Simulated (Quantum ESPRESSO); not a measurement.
# ZrB (Fm-3m) in Quantum ESPRESSO: settings compared, part 2 of 2

Quantum ESPRESSO 7.5. Earlier steps stand in the parts before.

## Step 3: Phonons, PW91

Contents of pw.in:

```
&CONTROL
  calculation = 'scf'
  prefix = 'pwscf'
  outdir = './tmp'
  pseudo_dir = './pseudo'
  tprnfor = .true.
  tstress = .true.
  disk_io = 'low'
/
&SYSTEM
  ibrav = 0
  nat = 2
  ntyp = 2
  ecutwfc = 68
  nbnd = 13
  input_dft = 'pw91'
  occupations = 'smearing'
  smearing = 'gaussian'
  degauss = 0.01999163
/
&ELECTRONS
  conv_thr = 4d-10
  electron_maxstep = 120
  mixing_beta = 0.5
/
ATOMIC_SPECIES
Zr    91.2240 40_Zr_12_2.0_2.5_pbe_n_v1.0.upf
B     10.8100 05_B_3_1.5_1.7_pbe_n_v1.0.upf
CELL_PARAMETERS angstrom
   0.0000000000    2.3250000000    2.3250000000
   2.3250000000    0.0000000000    2.3250000000
   2.3250000000    2.3250000000    0.0000000000
ATOMIC_POSITIONS crystal
Zr     0.0000000000    0.0000000000    0.0000000000
B      0.5000000000    0.5000000000    0.5000000000
K_POINTS automatic
10 10 10 0 0 0
```

Contents of scf2.in:

```
&CONTROL
  calculation = 'scf'
  prefix = 'pwscf'
  outdir = './tmp'
  pseudo_dir = './pseudo'
  tprnfor = .true.
  tstress = .true.
  disk_io = 'low'
/
&SYSTEM
  ibrav = 0
  nat = 2
  ntyp = 2
  ecutwfc = 68
  nbnd = 13
  input_dft = 'pw91'
  occupations = 'smearing'
  smearing = 'gaussian'
  degauss = 0.01999163
/
&ELECTRONS
  conv_thr = 1d-13
  electron_maxstep = 120
  mixing_beta = 0.5
  startingpot = 'file'
  startingwfc = 'file'
/
ATOMIC_SPECIES
Zr    91.2240 40_Zr_12_2.0_2.5_pbe_n_v1.0.upf
B     10.8100 05_B_3_1.5_1.7_pbe_n_v1.0.upf
CELL_PARAMETERS angstrom
   0.0000000000    2.3250000000    2.3250000000
   2.3250000000    0.0000000000    2.3250000000
   2.3250000000    2.3250000000    0.0000000000
ATOMIC_POSITIONS crystal
Zr     0.0000000000    0.0000000000    0.0000000000
B      0.5000000000    0.5000000000    0.5000000000
K_POINTS automatic
10 10 10 0 0 0
```

Contents of ph.in:

```
phonons of ZrB
&INPUTPH
  prefix = 'pwscf'
  outdir = './tmp'
  tr2_ph = 1d-18
  fildyn = 'dyn'
  niter_ph = 90
  alpha_mix(1) = 0.4
/
0.0000000000 0.0000000000 0.0000000000
```

Contents of dynmat.in:

```
&INPUT
  fildyn = 'dyn'
  asr = 'crystal'
  filout = 'dynmat.disp'
  fileig = 'dynmat.eig'
/
```

Contents of relax_v0.99.in:

```
&CONTROL
  calculation = 'relax'
  prefix = 'pwscf'
  outdir = './tmp'
  pseudo_dir = './pseudo'
  tprnfor = .true.
  tstress = .true.
  disk_io = 'low'
  nstep = 30
  forc_conv_thr = 0.0001
  etot_conv_thr = 1d-06
/
&SYSTEM
  ibrav = 0
  nat = 2
  ntyp = 2
  ecutwfc = 68
  nbnd = 13
  input_dft = 'pw91'
  occupations = 'smearing'
  smearing = 'gaussian'
  degauss = 0.01999163
/
&ELECTRONS
  conv_thr = 1d-13
  electron_maxstep = 120
  mixing_beta = 0.5
/
&IONS
  ion_dynamics = 'bfgs'
/
ATOMIC_SPECIES
Zr    91.2240 40_Zr_12_2.0_2.5_pbe_n_v1.0.upf
B     10.8100 05_B_3_1.5_1.7_pbe_n_v1.0.upf
CELL_PARAMETERS angstrom
   0.0000000000    2.3172240222    2.3172240222
   2.3172240222    0.0000000000    2.3172240222
   2.3172240222    2.3172240222    0.0000000000
ATOMIC_POSITIONS crystal
Zr     0.0000000000    0.0000000000    0.0000000000
B      0.5000000000    0.5000000000    0.5000000000
K_POINTS automatic
10 10 10 0 0 0
```

Contents of ph_v0.99.in:

```
phonons at 0.99 of the volume
&INPUTPH
  prefix = 'pwscf'
  outdir = './tmp'
  tr2_ph = 1d-18
  fildyn = 'dyn_v0.99'
  niter_ph = 90
  alpha_mix(1) = 0.4
/
0.0000000000 0.0000000000 0.0000000000
```

Contents of relax_v1.01.in:

```
&CONTROL
  calculation = 'relax'
  prefix = 'pwscf'
  outdir = './tmp'
  pseudo_dir = './pseudo'
  tprnfor = .true.
  tstress = .true.
  disk_io = 'low'
  nstep = 30
  forc_conv_thr = 0.0001
  etot_conv_thr = 1d-06
/
&SYSTEM
  ibrav = 0
  nat = 2
  ntyp = 2
  ecutwfc = 68
  nbnd = 13
  input_dft = 'pw91'
  occupations = 'smearing'
  smearing = 'gaussian'
  degauss = 0.01999163
/
&ELECTRONS
  conv_thr = 1d-13
  electron_maxstep = 120
  mixing_beta = 0.5
/
&IONS
  ion_dynamics = 'bfgs'
/
ATOMIC_SPECIES
Zr    91.2240 40_Zr_12_2.0_2.5_pbe_n_v1.0.upf
B     10.8100 05_B_3_1.5_1.7_pbe_n_v1.0.upf
CELL_PARAMETERS angstrom
   0.0000000000    2.3327243092    2.3327243092
   2.3327243092    0.0000000000    2.3327243092
   2.3327243092    2.3327243092    0.0000000000
ATOMIC_POSITIONS crystal
Zr     0.0000000000    0.0000000000    0.0000000000
B      0.5000000000    0.5000000000    0.5000000000
K_POINTS automatic
10 10 10 0 0 0
```

Contents of ph_v1.01.in:

```
phonons at 1.01 of the volume
&INPUTPH
  prefix = 'pwscf'
  outdir = './tmp'
  tr2_ph = 1d-18
  fildyn = 'dyn_v1.01'
  niter_ph = 90
  alpha_mix(1) = 0.4
/
0.0000000000 0.0000000000 0.0000000000
```

Potentials or basis: SPMS 1.0 PBE.

Run with:

```sh
$ OMP_NUM_THREADS=1 pw.x -in pw.in > pw.out
$ OMP_NUM_THREADS=1 pw.x -in scf2.in > scf2.out
$ OMP_NUM_THREADS=1 ph.x -in ph.in > ph.out
$ OMP_NUM_THREADS=1 dynmat.x -in dynmat.in > dynmat.out
$ OMP_NUM_THREADS=1 pw.x -in relax_v0.99.in > relax_v0.99.out
$ OMP_NUM_THREADS=1 ph.x -in ph_v0.99.in > ph_v0.99.out
$ OMP_NUM_THREADS=1 pw.x -in relax_v1.01.in > relax_v1.01.out
$ OMP_NUM_THREADS=1 ph.x -in ph_v1.01.in > ph_v1.01.out
```

pw.out:

```text
This program is part of the open-source Quantum ESPRESSO suite
     for quantum simulation of materials; please cite
         "P. Giannozzi et al., J. Phys.:Condens. Matter 21 395502 (2009);
         "P. Giannozzi et al., J. Phys.:Condens. Matter 29 465901 (2017);
         "P. Giannozzi et al., J. Chem. Phys. 152 154105 (2020);
     in publications or presentations arising from this work. More details at

     IMPORTANT: XC functional enforced from input :
     Exchange-correlation= PW91
                           (   1   4   2   2   0   0   0)
     Any further DFT definition will be discarded
     Please, verify this is what you really want

     Message from routine setup:
     using ibrav=0 with symmetry is DISCOURAGED, use correct ibrav instead

     G-vector sticks info
     --------------------
     sticks:   dense  smooth     PW     G-vecs:    dense   smooth      PW
     Sum         733     733    223                12939    12939    2229

     Using Slab Decomposition

     bravais-lattice index     =            0
     lattice parameter (alat)  =       6.2135  a.u.
     unit-cell volume          =     169.6272 (a.u.)^3
     number of atoms/cell      =            2
     number of atomic types    =            2
     number of electrons       =        15.00
     number of Kohn-Sham states=           13
     kinetic-energy cutoff     =      68.0000  Ry
     charge density cutoff     =     272.0000  Ry
     scf convergence threshold =      4.0E-10
     mixing beta               =       0.5000
     number of iterations used =            8  plain     mixing
     Exchange-correlation= PW91
                           (   1   4   2   2   0   0   0)

     celldm(1)=   6.213507  celldm(2)=   0.000000  celldm(3)=   0.000000
     celldm(4)=   0.000000  celldm(5)=   0.000000  celldm(6)=   0.000000

[... 8 lines left out ...]
               b(3) = (  0.707107  0.707107 -0.707107 )

     PseudoPot. # 1 for Zr read from file:
     40_Zr_12_2.0_2.5_pbe_n_v1.0.upf
     Pseudo is Norm-conserving + core correction, Zval = 12.0
     Generated using ONCVPSP code by D. R. Hamann
     Using radial grid of 1612 points,  6 beta functions with:
                l(1) =   0
                l(2) =   0
                l(3) =   1
                l(4) =   1
                l(5) =   2
                l(6) =   2

     PseudoPot. # 2 for B  read from file:
     05_B_3_1.5_1.7_pbe_n_v1.0.upf
     Pseudo is Norm-conserving + core correction, Zval =  3.0
     Generated using ONCVPSP code by D. R. Hamann
     Using radial grid of 1526 points,  4 beta functions with:
                l(1) =   0
                l(2) =   0
                l(3) =   1
                l(4) =   1

     atomic species   valence    mass     pseudopotential
     Zr               12.00    91.22400     Zr( 1.00)
     B                 3.00    10.81000     B ( 1.00)

     48 Sym. Ops., with inversion, found

   Cartesian axes

     site n.     atom                  positions (alat units)
         1        Zr     tau(   1) = (   0.0000000   0.0000000   0.0000000  )
         2        B      tau(   2) = (   0.7071068   0.7071068   0.7071068  )

     number of k points=    47  Gaussian smearing, width (Ry)=  0.0200
                       cart. coord. in units 2pi/alat
        k(    1) = (   0.0000000   0.0000000   0.0000000), wk =   0.0020000
        k(    2) = (   0.0707107   0.0707107  -0.0707107), wk =   0.0160000
        k(    3) = (   0.1414214   0.1414214  -0.1414214), wk =   0.0160000
        k(    4) = (   0.2121320   0.2121320  -0.2121320), wk =   0.0160000
        k(    5) = (   0.2828427   0.2828427  -0.2828427), wk =   0.0160000
        k(    6) = (  -0.3535534  -0.3535534   0.3535534), wk =   0.0080000
[... 39 lines left out ...]
        k(   46) = (  -0.0707107  -0.3535534   0.6363961), wk =   0.0480000
        k(   47) = (  -0.7071068   0.2828427   0.0000000), wk =   0.0240000

     Dense  grid:    12939 G-vectors     FFT dimensions: (  36,  36,  36)

     Initial potential from superposition of free atoms

     starting charge      14.9974, renormalised to      15.0000
     Starting wfcs are   14 randomized atomic wfcs

     Self-consistent Calculation

     iteration #  1     ecut=    68.00 Ry     beta= 0.50
     Davidson diagonalization with overlap
     ethr =  1.00E-02,  avg # of iterations =  3.1

     total energy              =    -107.91399621 Ry
     estimated scf accuracy    <       0.19489498 Ry
[... 50 lines left out ...]
     iteration #  9     ecut=    68.00 Ry     beta= 0.50
     Davidson diagonalization with overlap
     ethr =  1.04E-11,  avg # of iterations =  2.0

     End of self-consistent calculation

          k = 0.0000 0.0000 0.0000 (  1639 PWs)   bands (ev):

   -32.2766 -10.0249 -10.0249 -10.0249   6.2045  16.4348  16.4348  16.4348
    18.2016  18.2016  18.3895  18.3895  18.3895

          k = 0.0707 0.0707-0.0707 (  1606 PWs)   bands (ev):
[... 146 lines left out ...]
   -32.1159 -10.8795 -10.3551 -10.3551   8.0129  13.4126  14.2388  17.0943
    17.0943  19.9659  21.4139  21.4139  25.1692

          k = 0.2828 0.1414 0.0000 (  1597 PWs)   bands (ev):

   -32.2117 -10.4515 -10.1797 -10.0870   7.7671  13.3166  14.4786  14.9677
    16.9002  19.0841  20.4937  21.4622  24.6403

          k = 0.3536 0.2121-0.0707 (  1605 PWs)   bands (ev):
[... 71 lines left out ...]
   -32.1159 -10.7035 -10.5416 -10.3661   8.8844  13.4516  13.7214  13.8324
    18.9697  20.4203  21.4246  22.6734  24.7061

     the Fermi energy is    14.5317 ev

!    total energy              =    -107.97115281 Ry
     estimated scf accuracy    <          6.8E-11 Ry
     smearing contrib. (-TS)   =      -0.00288005 Ry
     internal energy E=F+TS    =    -107.96827276 Ry

     The total energy is F=E-TS. E is the sum of the following terms:
     one-electron contribution =      -9.37692818 Ry
     hartree contribution      =      13.11402999 Ry
     xc contribution           =     -22.94646220 Ry
     ewald contribution        =     -88.75891237 Ry

     convergence has been achieved in   9 iterations

     Forces acting on atoms (cartesian axes, Ry/au):

     atom    1 type  1   force =    -0.00000000   -0.00000000    0.00000000
     atom    2 type  2   force =     0.00000000   -0.00000000   -0.00000000

     Total force =     0.000000     Total SCF correction =     0.000000

     Computing stress (Cartesian axis) and pressure

          total   stress  (Ry/bohr**3)                   (kbar)     P=      353.25
   0.00240135   0.00000000   0.00000000          353.25        0.00        0.00
   0.00000000   0.00240135   0.00000000            0.00      353.25        0.00
   0.00000000   0.00000000   0.00240135            0.00        0.00      353.25

=------------------------------------------------------------------------------=
   JOB DONE.
=------------------------------------------------------------------------------=
```

scf2.out:

```text
This program is part of the open-source Quantum ESPRESSO suite
     for quantum simulation of materials; please cite
         "P. Giannozzi et al., J. Phys.:Condens. Matter 21 395502 (2009);
         "P. Giannozzi et al., J. Phys.:Condens. Matter 29 465901 (2017);
         "P. Giannozzi et al., J. Chem. Phys. 152 154105 (2020);
[... 425 lines left out ...]
   0.00000000   0.00240132   0.00000000            0.00      353.25        0.00
   0.00000000   0.00000000   0.00240132            0.00        0.00      353.25

=------------------------------------------------------------------------------=
   JOB DONE.
=------------------------------------------------------------------------------=
```

What came out:

* Free energy: -1469.0224 eV
* Pressure after relaxing: 35.3 GPa
* Band gap on the k mesh: none (metal or under the smearing width)
* Highest phonon frequency at Γ: 530 cm⁻¹

Levels at points of the mesh, in eV from the Fermi level:
| k point | band 5 | band 6 | band 7 | band 8 | band 9 | band 10 | band 11 | band 12 |
| --- | --- | --- | --- | --- | --- | --- | --- | --- |
| (0.00, 0.00, 0.00) | -8.33 | 1.90 | 1.90 | 1.90 | 3.67 | 3.67 | 3.86 | 3.86 |
| (0.00, 0.00, -0.50) | -4.19 | -3.62 | -1.44 | -1.44 | 5.73 | 5.73 | 7.33 | 8.44 |
| (0.00, -0.50, -0.50) | -6.52 | -1.12 | -0.29 | 2.56 | 2.56 | 5.43 | 6.88 | 6.88 |

Phonon frequencies in cm⁻¹ (negative: imaginary):
| q point | frequencies |
| --- | --- |
| (0.000, 0.000, 0.000) | -17 -17 -17 530 530 530 |

Mode Grüneisen parameters of phonons at Γ, in order of frequency: n/a, n/a, n/a, 1.22, 1.22, 1.22

Optical modes at Γ, degenerate ones joined:
| cm⁻¹ | components | symmetry | active in |
| --- | --- | --- | --- |
| 529 | 3 | T1u | IR |

Frequencies at 99 % and 101 % of the volume (pressures 38.2 and 32.5 GPa), ions relaxed:
```
mode  99 % (cm⁻¹)  101 % (cm⁻¹)  Grüneisen parameter
   4        536.1         523.1                 1.22
   5        536.1         523.1                 1.22
   6        536.1         523.1                 1.22
```

Caveat: the potentials were made for another functional, which shifts forces and pressure; the cell is more than 3 GPa from zero pressure, which shifts response properties; the pressure on the cell as given is tens of GPa.
